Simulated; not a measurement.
**Levels of theory for Li3AlH6 (R-3)**

Measured values to be reproduced:
- lattice constant a: 8.0712 ± 0.0001 Å (hexagonal setting a; quoted experimental data; powder; literature value quoted in a summary table; original sample possibly the deuteride; quoted in “Structure and Thermodynamics of the Mixed Alkali Alanates”, 2005, arxiv:cond-mat/0501536)
- lattice constant c: 9.513 ± 0.0002 Å (hexagonal setting c; quoted experimental data; powder; literature value quoted in a summary table; original sample possibly the deuteride; quoted in “Structure and Thermodynamics of the Mixed Alkali Alanates”, 2005, arxiv:cond-mat/0501536)

The calculated numbers come from an electronic-structure code. Calculated for a static, non-magnetic cell.

The cell is Li3AlH6 (R-3) from a database of computed structures; cell and atoms were relaxed with r2SCAN. The symmetry is R-3 (No. 148, trigonal); conventional cell a = 7.984 Å, c = 9.412 Å, 8.66 Å³ an atom. Around Li lie 6 H at 1.89–2.08 Å; around Al lie 6 H at 1.74 Å; around Al lie 6 H at 1.73 Å; around H lie 1 Al at 1.73 Å and 3 Li at 1.92–2.03 Å; around H lie 1 Al at 1.74 Å and 3 Li at 1.89–2.08 Å.

```
Li Al H
1.0
     3.99188    2.30471    3.13743
    -3.99188    2.30471    3.13743
     0.00000   -4.60943    3.13743
Li Al H
6 2 12
Direct
  0.74904 0.56688 0.06069
  0.06069 0.74904 0.56688
  0.25096 0.43312 0.93931
  0.93931 0.25096 0.43312
  0.56688 0.06069 0.74904
  0.43312 0.93931 0.25096
  0.50000 0.50000 0.50000
  0.00000 0.00000 0.00000
  0.08904 0.95156 0.29443
  0.91096 0.04844 0.70557
  0.20536 0.42742 0.56834
  0.56834 0.20536 0.42742
  0.42742 0.56834 0.20536
  0.79464 0.57258 0.43166
  0.43166 0.79464 0.57258
  0.57258 0.43166 0.79464
  0.70557 0.91096 0.04844
  0.95156 0.29443 0.08904
  0.29443 0.08904 0.95156
  0.04844 0.70557 0.91096
```

Gaps on the r2SCAN cell, each the least over its mesh and the special points:
```json
{"level": "r2SCAN", "k mesh": "6×6×6", "gap (eV)": "4.19", "kind": "indirect", "edges": "(0.354, -0.474, -0.495) → P₂–Γ (0.43)", "least direct gap (eV)": "4.46"}
{"level": "HSE06", "k mesh": "4×4×4", "gap (eV)": "4.68", "kind": "indirect", "edges": "(0.354, -0.474, -0.495) → P₂–Γ (0.43)", "least direct gap (eV)": "4.97"}
{"level": "PBE0", "k mesh": "4×4×4", "gap (eV)": "5.39", "kind": "indirect", "edges": "(0.354, -0.474, -0.495) → P₂–Γ (0.43)", "least direct gap (eV)": "5.69"}
```
Wave cutoffs: 420 eV, 500 eV (r2SCAN).
Points off the special ones are mesh points or PBE's searched band edges, reused at the other levels. PBE's own run along the path (3.66 eV) came before the search for the edges and missed one, so it isn't listed.

With HSE06 the valence top lies at k = (0.354, -0.474, -0.495) and the conduction bottom at P₂–Γ (0.43 of the way from P₂), 4.68 eV higher; the smallest vertical gap, at k = (0, 1/3, -1/2), is 4.97 eV.

All these functionals give a gap of the same kind, indirect.

Set against measured values:
- Lattice constant a, measured 8.0712 Å: PBE 8.014 (-0.7 %), r2SCAN 7.984 (-1.1 %).
- Lattice constant c, measured 9.513 Å: PBE 9.459 (-0.6 %), r2SCAN 9.412 (-1.1 %).
The calculated lattice is static; the measured one holds thermal expansion and zero-point motion. Reports marked as nanostructured, strained, doped, implanted or mixed samples were set aside.

Coordinates of k points refer to the reciprocal vectors of the primitive cell of the runs.

The meshes of the hybrids are coarse, so their gaps aren't converged to the digits shown.

Wall times with 20 atoms in the input: PBE band structure, 14 s; PBE relaxation, 14 s; r2SCAN single point, 16 s; r2SCAN relaxation, 22 s; PBE0 single point, 58 s; HSE06 single point, 63 s. They ran on one NVIDIA H100 GPU, with 2 threads of AMD EPYC 7R13 (Zen 3). This isn't a like-for-like benchmark. The hosts were shared, and the program was a development build.
